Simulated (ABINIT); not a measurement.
This ABINIT 10.8.3 (patched build) run on AgO needs a look.

File run.abi:

```
# Datasets
ndtset 2

# Pseudopotentials
pp_dirpath "./"
pseudos "Ag_ONCV_PBE-1.2.upf, O_ONCV_PBE-1.2.upf"

# Structure
acell 3*1.0 Angstrom
rprim
     0.0000000000     2.4080000000     2.4080000000
     2.4080000000     0.0000000000     2.4080000000
     2.4080000000     2.4080000000     0.0000000000
ntypat 2
znucl 47 8
natom 2
typat 1 2
xred
            0.0            0.0            0.0
            3/4            3/4            3/4

# Plane-wave basis
ecut 40.0

# k points
ngkpt 6 6 6
nshiftk 4
shiftk
     0.5000000000     0.5000000000     0.5000000000
     0.5000000000     0.0000000000     0.0000000000
     0.0000000000     0.5000000000     0.0000000000
     0.0000000000     0.0000000000     0.5000000000

# Exchange and correlation
ixc 11
vdw_xc 7

# Bands and occupations
nband 21
occopt 3
tsmear 0.05 eV

# SCF cycle
nstep 75

# Output
prteig 0
prtebands 0
prtwf 0
prtden 0
prtpot 0

# Dataset 1: ground state
kptopt1 1
tolvrs1 0.0001
prtwf1 1
nbdbuf1 4
nline1 6

# Dataset 2: response at q = 0 to atomic displacements
rfphon2 1
rfatpol2 1 2
rfdir2 1 1 1
getwfk2 1
kptopt2 2
nqpt2 1
qpt2 0.0 0.0 0.0
tolvrs2 1.0e-10
```

Potentials or basis: SG15 NC PBE v1.2.

Command:

```bash
$ abinit run.abi > log 2>&1
```

run.abo:

```text
.Version 10.8.3 of ABINIT
 DATASET    1 : space group F-4 3 m (#216); Bravais cF (face-center cubic)
================================================================================
 Values of the parameters that define the memory need for DATASET  1.
     intxc =       0    ionmov =       0      iscf =       7    lmnmax =       6
     lnmax =       6     mgfft =      40  mpssoang =       3    mqgrid =    3001
     natom =       2  nloc_mem =       1    nspden =       1   nspinor =       1
    nsppol =       1      nsym =      24    n1xccc =       0    ntypat =       2
    occopt =       3   xclevel =       2
       mpw =        2287          nfft =       64000          nkpt =          28
================================================================================
================================================================================

 DATASET    2 : space group F-4 3 m (#216); Bravais cF (face-center cubic)
================================================================================
 Values of the parameters that define the memory need for DATASET  2 (RF).
[... 301 lines left out ...]

--------------------------------------------------------------------------------

 dfpt_looppert : total number of electrons, from k and k+q
  fully or partially occupied states are    2.500000E+01 and    2.500000E+01.
 Initialisation of the first-order wave-functions :
  ireadwf=   0

--- !BeginCycle
iteration_state: {dtset: 2, }
solver: {iscf: 7, nstep: 75, nline: 4, wfoptalg: 0, }
tolerances: {tolvrs: 1.00E-10, }
...

     iter   2DEtotal(Ha)        deltaE(Ha) residm    vres2
-ETOT  1   4.7335322426954     -5.808E+03 6.895E+00 2.400E+03
 ETOT  2   2.0557930861053     -2.678E+00 3.437E-02 1.556E+02
 ETOT  3   1.9817305874669     -7.406E-02 7.032E-04 8.163E+00
 ETOT  4   1.9802304779153     -1.500E-03 8.929E-05 7.236E-02
 ETOT  5   1.9802177578806     -1.272E-05 1.926E-06 8.587E-03
 ETOT  6   1.9802180443423      2.865E-07 2.955E-07 3.861E-03
 ETOT  7   1.9802170954865     -9.489E-07 7.957E-09 1.289E-03
 ETOT  8   1.9802166215043     -4.740E-07 1.208E-09 6.441E-06
 ETOT  9   1.9802166198617     -1.643E-09 4.702E-11 2.989E-07
```

Task: Diagnose the run.

Result: The run was cut off at its time limit. The input holds a flaw that was put in on purpose: ground state stopped early ahead of the response (tolvrs1 = 0.0001; tolwfr1 = left out).

Run time: the PBE+D3(BJ) phonon run behind this was stopped at its time limit after 6.7 min of wall time on one thread of Arm Neoverse V1. The host was shared with other jobs.
